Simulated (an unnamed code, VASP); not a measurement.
## Cross-check of InAs between VASP and the unnamed code

Wanted: the spread between two codes on one cell, functional and k mesh. The cell is taken from a series of VASP runs on this material, whose earlier steps may have relaxed, scaled or displaced it; both programs get it as it stands.

Main program and level: unnamed code; plane waves, with VASP 6.6.1 beside it; single point at r2SCAN and band structure at r2SCAN.

### Step 1. The starting structure

It takes space group F-43m (No. 216, cubic). Conventional cell: a = 6.106 Å, b = 6.106 Å, c = 6.106 Å, α = 90.00°, β = 90.00°, γ = 90.00°. In has 4 As at 2.64 Å nearest. Nearest to As lie 4 In at 2.64 Å. Farther neighbours are not listed.

### Step 2. The unnamed code: single point, r2SCAN

The unnamed code runs on its default PAW (the set named soft_2) files.

A single point gives forces, pressure and levels at one fixed geometry, so differences don't come from the geometry; what else differs is listed under the comparison.

input.yaml

```yaml
crystal:
  lattice:
    - [0.0, 3.0532324213, 3.0532324213]
    - [3.0532324213, 0.0, 3.0532324213]
    - [3.0532324213, 3.0532324213, 0.0]
  atoms:
    - { symbol: In, position: [0.0, 0.0, 0.0] }
    - { symbol: As, position: [0.25, 0.25, 0.25] }
hamiltonian:
  xc: r2scan
  pseudopotentials: { kind: paw }
kpoints:
  mp_grid: { grid: [6, 6, 6] }
scf:
  occupations: { method: gaussian, width: 0.05 }
  n_extra_bands: 4
output:
  forces: true
  stress: true
  eigenvalues: true
```

The run is started by

```console
> dft run input.yaml --threads 2 --pin off --max-ram 4608MiB --backend cpu --events-out ev --progress --plain --runs-dir out
```

Numbers of over 12 decimals in the logs are rounded to 6 here.

The program printed:

```text
scf.n_extra_bands = 4 over 14 filled bands (N_el = 28.0): the run solves 18 bands
Engine: dft, aarch64-unknown-linux-gnu
Pseudopotentials: kind: paw
Pseudopotential: In, paw, valence charge 13, recommended cutoff 500 eV (meta_gga), In.paw
Pseudopotential: As, paw, valence charge 15, recommended cutoff 500 eV (meta_gga), As.paw
Functional definition: r2SCAN
  parameter k0 = 0.174
  parameter k1 = 0.065
  parameter a1 = 4.9479
  exchange = r2scan_x(k0 = k0, k1 = k1, a1 = a1)
  correlation = r2scan_c
Crystal: 2 atoms, lattice volume = 56.926 Å³
Basis set: ecut = 500 eV, 1459 PW (Γ), exchange–correlation on 128×128×128 points (64 copies of the dense FFT grid, shifted against one another)
Bands: 18, of which v1, the nominal top of the filled ones, is band 14 counted from 1 (13 counted from 0)
Symmetry: 24 space group operations
Space group: F-43m (ITA 216), of the structure as read, at distance tolerance 3.8e-5 Å
k-points: 16 of 216 (time reversal used)
Non-local potential: In, projectors of the file, l = 0: 2, l = 1: 2, l = 2: 2, l = 3: 2
Non-local potential: As, projectors of the file, l = 0: 2, l = 1: 2, l = 2: 3, l = 3: 1
PAW form: soft (Blöchl's): semilocal exchange-correlation on the pseudo side does not see the compensation charge
PAW frozen core: In, regenerated for the run's functional (the file was generated under x = pbe(κ = 0.804, μ = 0.219515), c = pbe(β = 0.066725))
PAW frozen core: As, regenerated for the run's functional (the file was generated under x = pbe(κ = 0.804, μ = 0.219515), c = pbe(β = 0.066725))
PAW one-centre angular grid: In, 590 points (default); XC on 289 of its mesh's 2783 points in the sphere
PAW one-centre angular grid: As, 590 points (default); XC on 160 Gauss nodes
Initial density: superposition of atomic densities (neutral atoms: chi_scale 0, normalization atom), corrected by the library's trained network
Initial wavefunctions: pseudopotential atomic-orbital guess
Functional: x = r2scan, c = r2scan; τ floored in thin density (d = 2e-4 eV/Å³)
SCF iter   1: F=—  HF=-10477.155804 eV  |F-HF|=—  |Δ(HF+E_count)|=         —  Δρ=6.01e-3  dr2=1.15e-2  dr2_τ=7.66e-3  ethr=1.77e-3  ⟨swp⟩=6.0  Hψ=1448  notcnv=0
preconditioner: auto → Kerker (q_TF=auto, 2.424 Å⁻¹)  [metal: Δε(μ)=0.045 eV  Ē_g=15.406 eV  σ=0.050 eV  W_gap=0.44  n_scr=14 (ndim 8)  ℏωp=20.9 eV  f_vac=0.114  D(μ)=0.28/eV (n_scr^D=0)]
SCF iter   2: F=—  HF=-10477.162524 eV  |F-HF|=—  |Δ(HF+E_count)|=   6.72e-3  Δρ=2.87e-3  dr2=2.99e-3  dr2_τ=8.63e-5  ethr=4.12e-5  ⟨swp⟩=2.0  Hψ=704  notcnv=0
preconditioner: auto → none  [insulator: Δε(μ)=0.077 eV  Ē_g=15.350 eV  σ=0.050 eV  W_gap=0.70  n_scr=14 (ndim 8)  ℏωp=20.9 eV  f_vac=0.111  D(μ)=0.19/eV (n_scr^D=0)  ε∞_Penn≈2.9]
SCF iter   3: F=—  HF=-10477.162701 eV  |F-HF|=—  |Δ(HF+E_count)|=   1.77e-4  Δρ=6.95e-4  dr2=2.39e-4  dr2_τ=6.46e-6  ethr=1.07e-5  ⟨swp⟩=2.0  Hψ=368  notcnv=0
SCF iter   4: F=—  HF=-10477.162766 eV  |F-HF|=—  |Δ(HF+E_count)|=   6.48e-5  Δρ=2.41e-4  dr2=4.16e-5  dr2_τ=7.75e-7  ethr=8.53e-7  ⟨swp⟩=2.0  Hψ=513  notcnv=0
SCF iter   5: F=—  HF=-10477.162750 eV  |F-HF|=—  |Δ(HF+E_count)|=   1.56e-5  Δρ=6.61e-5  dr2=1.31e-6  dr2_τ=5.50e-8  ethr=1.49e-7  ⟨swp⟩=2.0  Hψ=510  notcnv=0
SCF iter   6: F=-10477.162752 eV  HF=-10477.162752 eV  |F-HF|=5.11e-8  |Δ(HF+E_count)|=   2.27e-6  Δρ=1.35e-5  dr2=4.67e-8  dr2_τ=3.26e-9  ethr=3.57e-10  ⟨swp⟩=4.3  Hψ=1424  notcnv=0
SCF 1 converged in 6 iterations: F = -10477.162752 eV  dr2 = 4.67e-8
  greatest PAW one-centre occupation: 0.999 electrons in one spin orbital (limit 2), on the As atom at site 1 (counted from 0), in its partial waves of l = 2
SCF converged after 6 iterations
Free energy (F): -10477.162752 eV
Harris-Foulkes:  -10477.162752 eV  (|F-HF|=5.11e-8)
Internal energy: -10477.162548 eV  (E = F + TS)
E sigma→0 (E₀):  -10477.162650 eV
Entropy (-TS):   -0.000204 eV (-0.102 meV/atom)
Fermi energy:    7.287390 eV
--- Per-component energies (eV) ---
  E_band       = -339.595286
  E_kinetic    = 346.058328
  E_local      = -3317.896291  (includes V_loc(G=0)·N_el)
  E_nonlocal   = -301.993496
  E_hartree    = 1603.643016
  E_xc         = -274.693966
  E_vxc        = -190.424586  (∫ρ·V_xc dr)
  E_paw        = -6033.158107  (= ΣΔE_a)
  E_vpaw       = -94.380217  (= ΣTr[D̂ρ^β])
  E_aug_tail   = 0.000001  (compensation charges beyond the density's cutoff)
  E_vtau       = 11.749949  (kinetic-family band-sum trace: ∫τ·v_τ [+ j·A + Jᵃ·Aᵃ] dr)
  E_ewald      = -2498.630170
  E_core_change = -0.491862  (= ΣΔE_core)
  E_smearing   = -0.000204  (= −TS)
  E_closure    = -0.000000  (closes the sum)
  Σ components = -10477.162752   (vs F -10477.162752, Δ=0.00e0)
--- Forces (eV/Å), atoms counted from 1 ---
  atom   1  In     0.00000000    -0.00000000     0.00000000
  atom   2  As    -0.00000000     0.00000000    -0.00000000
  max |Σ_I F_I| component: 2.28e-16 eV/Å
--- Stress (GPa, compression-positive) ---
        0.065372       0.000000       0.000000
        0.000000       0.065372       0.000000
       -0.000000       0.000000       0.065372
  P = ⅓ Tr σ = 0.0654 GPa (0.654 kbar)
--- Band table (eV; the first three rows and the last of 16) ---
  k-point 0: bands = [... 10 lower, -4.8703, 7.2326, 7.2326, 7.2326, 7.3195, 11.4930, 11.4930, 11.4930]
  k-point 1: bands = [... 10 lower, -4.5888, 4.7980, 6.9288, 6.9288, 8.7330, 11.8782, 11.9346, 11.9346]
  k-point 2: bands = [... 10 lower, -3.8936, 2.5354, 6.4560, 6.4560, 8.6356, 12.3025, 12.3025, 13.7298]
  k-point 15: bands = [... 10 lower, -2.8515, 1.5326, 4.4650, 4.5388, 10.6363, 10.9447, 14.0698, 14.6209]
```

The job ended after 5.1 s (2 threads of Arm Neoverse N1, shared host; peak memory 0.45 GiB).

The run ends at a pressure of 0.07 GPa.

### Step 3. VASP: single point, r2SCAN

The same cell, functional, mesh and smearing now go to VASP, with its own data sets and cutoff.

Lines of VASP's logs that name or quote its potential files are left out.

INCAR

```
SYSTEM = InAs
PREC = Accurate
ENCUT = 400
EDIFF = 1E-06
NELM = 100
ISMEAR = 0
SIGMA = 0.05
LREAL = .FALSE.
ALGO = Normal
METAGGA = R2SCAN
LASPH = .TRUE.
NBANDS = 15
LORBIT = 11
LWAVE = .FALSE.
LCHARG = .TRUE.
ISIF = 2
LELF = .TRUE.
LVHAR = .TRUE.
```

POSCAR

```
InAs
1.0
    0.0000000000      3.0532324213      3.0532324213
    3.0532324213      0.0000000000      3.0532324213
    3.0532324213      3.0532324213      0.0000000000
In As
1 1
Direct
    0.0000000000      0.0000000000      0.0000000000
    0.2500000000      0.2500000000      0.2500000000
```

KPOINTS

```
Automatic mesh
0
Gamma
6 6 6
0 0 0
```

The projector-augmented-wave data sets are In_d and As (PBE family, release 64).

The run is started by

```console
> mpirun -np 2 vasp_std
```

The program printed:

```text
[banner, memory and clock lines left out]
running    2 mpi-ranks, on    1 nodes
 distrk:  each k-point on    2 cores,    1 groups
 distr:  one band on    1 cores,    2 groups

 POSCAR found type information on POSCAR InAs
 POSCAR found :  2 types and       2 ions
|                                                                             |
|               ----> ADVICE to this user running VASP <----                  |
|                                                                             |
|     You enforced a specific xc type in the INCAR file but a different       |
|     [... a line on the potential file left out ...]
|     I HOPE YOU KNOW WHAT YOU ARE DOING!                                     |
|                                                                             |

 LDA part: xc-table for (None), standard interpolation
|                                                                             |
|           W    W    AA    RRRRR   N    N  II  N    N   GGGG   !!!           |
|           W    W   A  A   R    R  NN   N  II  NN   N  G    G  !!!           |
|           W    W  A    A  R    R  N N  N  II  N N  N  G       !!!           |
|           W WW W  AAAAAA  RRRRR   N  N N  II  N  N N  G  GGG   !            |
|           WW  WW  A    A  R   R   N   NN  II  N   NN  G    G                |
|           W    W  A    A  R    R  N    N  II  N    N   GGGG   !!!           |
|                                                                             |
|     The number of bands has been changed from the values supplied in        |
|     The orbitals not found in the WAVECAR file will be initialized with     |
|     random numbers, which is usually adequate. For correlated               |
|     calculations, however, you should redo the groundstate calculation.     |
|     I found NBANDS = 15. Now, NBANDS = 16.                                  |
|                                                                             |

 POSCAR, INCAR and KPOINTS ok, starting setup
 FFT: planning ... GRIDC
 FFT: planning ... GRID_SOFT
 FFT: planning ... GRID
 WAVECAR not read
 entering main loop
       N       E                     dE             d eps       ncg     rms          rms(c)
DAV:   1     0.767498677202E+02    0.76750E+02   -0.73368E+03   512   0.104E+03
DAV:   2    -0.344015990572E+02   -0.11115E+03   -0.10752E+03   608   0.271E+02
DAV:   3    -0.412523824576E+02   -0.68508E+01   -0.68338E+01   608   0.706E+01
DAV:   4    -0.414376882867E+02   -0.18531E+00   -0.18521E+00   744   0.131E+01
DAV:   5    -0.414456184538E+02   -0.79302E-02   -0.79301E-02   664   0.215E+00    0.593E+00
DAV:   6    -0.380513992045E+02    0.33942E+01   -0.15111E+00   664   0.264E+01    0.292E+00
DAV:   7    -0.380341425375E+02    0.17257E-01   -0.21624E-01   552   0.348E+00    0.177E+00
DAV:   8    -0.380418951019E+02   -0.77526E-02   -0.18368E-02   744   0.115E+00    0.700E-01
DAV:   9    -0.380432979044E+02   -0.14028E-02   -0.17872E-03   696   0.328E-01    0.196E-01
DAV:  10    -0.380433292522E+02   -0.31348E-04   -0.18943E-04   704   0.133E-01    0.174E-01
DAV:  11    -0.380433642799E+02   -0.35028E-04   -0.76722E-05   576   0.124E-01    0.451E-02
DAV:  12    -0.380433554643E+02    0.88156E-05   -0.19108E-05   704   0.373E-02    0.445E-02
DAV:  13    -0.380433554974E+02   -0.33074E-07   -0.33972E-06   616   0.123E-02
   1 F= -.38043355E+02 E0= -.38043250E+02  d E =-.210932E-03
```

OUTCAR, selected parts (step 3):

```text
ion  position               nearest neighbor table
   1  0.000  0.000  0.000-   2 2.64   2 2.64   2 2.64   2 2.64
   2  0.250  0.250  0.250-   1 2.64   1 2.64   1 2.64   1 2.64

  LATTYP: Found a face centered cubic cell.
 ALAT       =     6.1064648426

 Subroutine GETGRP returns: Found 24 space group operations
 (whereof 24 operations were pure point group operations)

The static configuration has the point symmetry T_d .

 Found     16 irreducible k-points:

   k-points           NKPTS =     16   k-points in BZ     NKDIM =     16   number of bands    NBANDS=     16

   dimension x,y,z NGX =    28 NGY =   28 NGZ =   28
   dimension x,y,z NGXF=    56 NGYF=   56 NGZF=   56

   ENCUT  =  400.0 eV  29.40 Ry    5.42 a.u.   7.04  7.04  7.04*2*pi/ulx,y,z

   NELECT =      18.0000    total number of electrons

 k-points in reciprocal lattice and weights: Automatic mesh
   0.00000000  0.00000000  0.00000000       0.005
   0.16666667  0.00000000  0.00000000       0.037
   0.33333333  0.00000000  0.00000000       0.037
   0.50000000  0.00000000  0.00000000       0.019
   0.16666667  0.16666667  0.00000000       0.028
   0.33333333  0.16666667  0.00000000       0.111
   0.50000000  0.16666667  0.00000000       0.111
  -0.33333333  0.16666667  0.00000000       0.111
  -0.16666667  0.16666667  0.00000000       0.056
[...]
-0.33333333  0.33333333  0.16666667       0.111
  -0.33333333  0.50000000  0.16666667       0.056

 average (electrostatic) potential at core
       1-102.4675       2 -54.4009

 E-fermi :   4.0394

 k-point     1 :       0.0000    0.0000    0.0000
  band No.  band energies     occupation
    ...
      5     -10.6838      2.00000
      6      -8.1231      2.00000
      7       3.9854      1.87331
      8       3.9854      1.87327
      9       3.9854      1.87327
     10       4.0704      0.38016
     11       8.2384      0.00000
     12       8.2384      0.00000
     13       8.2384      0.00000
     14      11.9354      0.00000
    ...

 k-point     2 :       0.1667    0.0000    0.0000
  band No.  band energies     occupation
    ...
      5     -10.6837      2.00000
      6      -7.8408      2.00000
      7       1.5484      2.00000
      8       3.6810      2.00000
      9       3.6810      2.00000
     10       5.4846      0.00000
     11       8.6245      0.00000
     12       8.6799      0.00000
     13       8.6799      0.00000
     14      13.0264      0.00000
    ...

 k-point     3 :       0.3333    0.0000    0.0000
  band No.  band energies     occupation
    ...
      5     -10.6804      2.00000
      6      -7.1440      2.00000
      7      -0.7160      2.00000
      8       3.2075      2.00000
      9       3.2076      2.00000
     10       5.3856      0.00000
     11       9.0473      0.00000
     12       9.0474      0.00000
     13      10.4786      0.00000
     14      12.6105      0.00000
    ...

  Total        0.0232945      0.0232945      0.0232945      0.0000000      0.0000000      0.0000000
  in kB        0.6556237      0.6556237      0.6556237      0.0000000      0.0000000      0.0000000
  external PRESSURE =       0.6556237 kB  Pullay stress =       0.0000000 kB

  energy-cutoff  :      400.00
  volume of cell :       56.93
      direct lattice vectors                 reciprocal lattice vectors
     0.000000000  3.053232421  3.053232421    -0.163760871  0.163760871  0.163760871
     3.053232421  0.000000000  3.053232421     0.163760871 -0.163760871  0.163760871
     3.053232421  3.053232421  0.000000000     0.163760871  0.163760871 -0.163760871

 POSITION                                       TOTAL-FORCE (eV/Angst)
 -----------------------------------------------------------------------------------
      0.00000      0.00000      0.00000        -0.000000     -0.000000     -0.000000
      1.52662      1.52662      1.52662         0.000000      0.000000      0.000000
 -----------------------------------------------------------------------------------
    total drift:                                0.000015      0.000015      0.000015

  FREE ENERGIE OF THE ION-ELECTRON SYSTEM (eV)
  ---------------------------------------------------
  free  energy   TOTEN  =       -38.0433554974 eV

  energy  without entropy=      -38.0431445655  energy(sigma->0) =      -38.04325003

 total charge
# of ion       s       p       d       tot
------------------------------------------
    1        0.831   0.736   9.888  11.455
    2        1.212   1.603   0.021   2.836
--------------------------------------------------
tot          2.044   2.339   9.909  14.291

[... 3 further parts left out ...]
```

The gap is under twice the smearing width, so the edge states are partly filled and the run can't tell a small gap from a semimetal.

### Step 4. Differences

Known differences besides the potentials themselves: VASP keeps PBE cores, the unnamed code makes them for the functional; the data sets hold 28 valence electrons in the unnamed code (default PAW (the set named soft_2) files) and 18 in VASP; the cutoff is 500 eV in the unnamed code and 400 eV in VASP. Total energies have different zeros and are not compared.

Compared:

```tsv
quantity	unnamed code	VASP	difference
pressure (GPa)	0.07	0.07	0.00
```

The unnamed code's pressure holds a Pulay correction of 0.01 GPa; VASP's holds none.

### Step 5. The unnamed code: band structure, r2SCAN

The same path points are solved in both programs, so levels can be compared one by one.

The cell is taken from a series of VASP runs on this material, whose earlier steps may have relaxed, scaled or displaced it; both programs get it as it stands.

input.yaml, the sections that differ from step 2:

```yaml
kpoints:
  mp_grid: { grid: [6, 6, 6] }
  band_path:
    path:
      - [0.0, 0.0, 0.0]
      - [0.16667, 0.0, 0.16667]
      - [0.33333, 0.0, 0.33333]
      - [0.5, 0.0, 0.5]
      - [0.5, 0.08333, 0.58333]
      - [0.5, 0.18333, 0.68333]
      - [0.5, 0.25, 0.75]
      - [0.45, 0.3, 0.75]
      - [0.40833, 0.34167, 0.75]
      - [0.35, 0.35, 0.7]
      - [0.225, 0.225, 0.45]
      - [0.075, 0.075, 0.15]
      - [0.03333, 0.03333, 0.03333]
      - [0.23333, 0.23333, 0.23333]
      - [0.4, 0.4, 0.4]
      - [0.51667, 0.46667, 0.51667]
      - [0.55833, 0.38333, 0.55833]
      - [0.60833, 0.28333, 0.60833]
      - [0.60833, 0.25, 0.64167]
      - [0.55833, 0.25, 0.69167]
      - [0.51667, 0.25, 0.73333]
      - [0.5, 0.3, 0.7]
      - [0.5, 0.38333, 0.61667]
      - [0.5, 0.48333, 0.51667]
      - [0.475, 0.475, 0.55]
      - [0.425, 0.425, 0.65]
      - [0.38333, 0.38333, 0.73333]
      - [0.59167, 0.18333, 0.59167]
      - [0.55, 0.1, 0.55]
      - [0.5, 0.0, 0.5]
    npoints: 1
scf:
  occupations: { method: gaussian, width: 0.05 }
  n_extra_bands: 7
# crystal, hamiltonian, output: as in step 2
```

The run is started by

```console
> dft run input.yaml --threads 2 --pin off --max-ram 4608MiB --backend cpu --events-out ev --progress --plain --runs-dir out
```

The program printed:

```text
[...]
Crystal: 2 atoms, lattice volume = 56.926 Å³
Basis set: ecut = 500 eV, 1459 PW (Γ), exchange–correlation on 128×128×128 points (64 copies of the dense FFT grid, shifted against one another)
Bands: 21, of which v1, the nominal top of the filled ones, is band 14 counted from 1 (13 counted from 0)
Symmetry: 24 space group operations
[...]
k-point 0: bands = [... 10 lower, -4.8703, 7.2326, 7.2326, 7.2326, 7.3195, 11.4930, 11.4930, 11.4930, ... 3 higher]
  k-point 1: bands = [... 10 lower, -4.5888, 4.7980, 6.9288, 6.9288, 8.7330, 11.8782, 11.9346, 11.9346, ... 3 higher]
  k-point 2: bands = [... 10 lower, -3.8936, 2.5354, 6.4560, 6.4560, 8.6356, 12.3025, 12.3025, 13.7298, ... 3 higher]
  k-point 15: bands = [... 10 lower, -2.8515, 1.5326, 4.4650, 4.5388, 10.6363, 10.9447, 14.0698, 14.6209, ... 3 higher]
[key lines of the parts left out:]
SCF converged after 6 iterations
Free energy (F): -10477.162752 eV
Fermi energy:    7.287388 eV
P = ⅓ Tr σ = 0.0654 GPa (0.654 kbar)
```

Wall time 9.2 s (2 threads); peak memory 0.45 GiB; 16 s of CPU time.

(Part 1 of 2 ends here.)

[Lines on the potential files, build, host, timing and source positions are cut from VASP's logs without a mark.]

[Logs are printed without paths, hosts, clocks, repeated set-up lines and the standing remarks that a program may print on its own settings, such as how far it seeks lower states.]

[Hosts, paths, dates, database ids (printed as entryN), source tags and the programs' standing remarks are cut or masked in the printed files.]
